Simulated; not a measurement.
A surface is cut from this relaxed crystal of SnAu:

Space group P6_3/mmc (No. 194). a = 4.414 Å, b = 4.414 Å, c = 5.670 Å, α = 90.00°, β = 90.00°, γ = 120.00°
| atom | site | symmetry | x | y | z |
| --- | --- | --- | --- | --- | --- |
| Sn | 2c | -6m2 | 0.3333 | 0.6667 | 0.2500 |
| Au | 2a | -3m. | 0.0000 | 0.0000 | 0.0000 |

Miller indices refer to the conventional cell of P6_3/mmc (No. 194), a = 4.414 Å, b = 4.414 Å, c = 5.670 Å, α = 90.00°, β = 90.00°, γ = 120.00°.

The (100) slab of 9 planes, 10.2 Å thick with 15 Å of vacuum as cut; outer planes Au (top) and Sn (bottom).

Method: DFT PBE, scalar-relativistic, plane waves, PAW. Settings: cutoff 420 eV, Γ-centred mesh 8×6×1 on the computed 12-atom cell, Gaussian smearing of 0.10 eV; no spin polarisation. A dipole correction removes the field between periodic images along c.

The slab's inner planes relax by over 3 % too, so it holds no bulk-like region.

Results for the relaxed slab:

```json
{
  "Surface energy (mean of both faces)": "0.79 J/m²",
  "Work function": "4.65 eV (top), 4.18 eV (bottom)",
  "Dipole of the slab along +c, per cell": "-0.0649 e·Å"
}
```

Relaxation lowers the energy by 0.058 J/m² a face; the largest move is 0.219 Å.

| plane (bottom to top) | atoms | spacing to next, bulk (Å) | relaxed (Å) | change (%) |
| --- | --- | --- | --- | --- |
| 1 | Sn | 1.274 | 0.893 | -29.9 |
| 2 | Sn | 1.274 | 1.512 | +18.6 |
| 3 | Au2 | 1.274 | 1.216 | -4.6 |
| 4 | Sn | 1.274 | 1.297 | +1.8 |
| 5 | Sn | 1.274 | 1.275 | +0.1 |
| 6 | Au2 | 1.274 | 1.153 | -9.5 |
| 7 | Sn | 1.274 | 1.453 | +14.0 |
| 8 | Sn | 1.274 | 0.996 | -21.9 |
| 9 | Au2 |  |  |  |

With no bulk-like middle, the error of these values can't be bounded. Other terminations of this plane can be more stable.

Spin-orbit coupling is left out, which matters for the bands of heavy elements.

Worked out: the slab's 12 atoms lie 2.470 eV above the same atoms in the bulk. Shared over two faces of 25.03 Å² this is 49.3 meV/Å², and 1 eV/Å² is 16.02 J/m², which gives 0.79 J/m². The top two spacings change in opposite senses (-21.9 and +14.0 %). The faces differ by 0.47 eV because the slab carries a dipole: a dipole layer of p per area A shifts the vacuum level by e·p/(ε0·A) = 180.95 V·Å × 0.0649 e·Å / 25.03 Å² = 0.47 eV.

The Au-terminated face has the higher work function, 4.65 eV against 4.18 eV on the Sn side. Since both faces of a metallic slab share one Fermi level, this gap reflects their different surface dipoles, not a different bulk electron energy. Its sign fits the greater electronegativity of Au, which probably leaves the Au face with more negative charge outermost and the Sn face more positive.

Both ends contract in the outermost spacing and expand in the next, as expected for open planes whose outer atoms have lost neighbours and strengthen their remaining back-bonds. Depth matters more than the chemical pairing: the Sn–Sn spacing shrinks by 29.9 % at the bottom face but grows by 14.0 % just below the top one. These large shifts recover only 0.058 J/m² a face, which suggests a soft relaxation that offsets little of the cost of cutting bonds. The mean surface energy doesn't show which of the two terminations is cheaper.

Wall time of the runs, where recorded: PBE cell relaxation (4 atoms), 22 s; PBE single point (2 runs, 4 to 12 atoms), 5.8 to 48 s each; PBE relaxation (12 atoms), 3.9 min. They ran on 4 threads of Arm Neoverse V2. Launch command: `dft run input.yaml --threads 4 --pin off --max-ram 9216MiB --backend cpu --events-out ev --progress --plain --runs-dir out`. Each time covers all that its run computed. The hosts were shared, so the times are rough. The program was a development build.
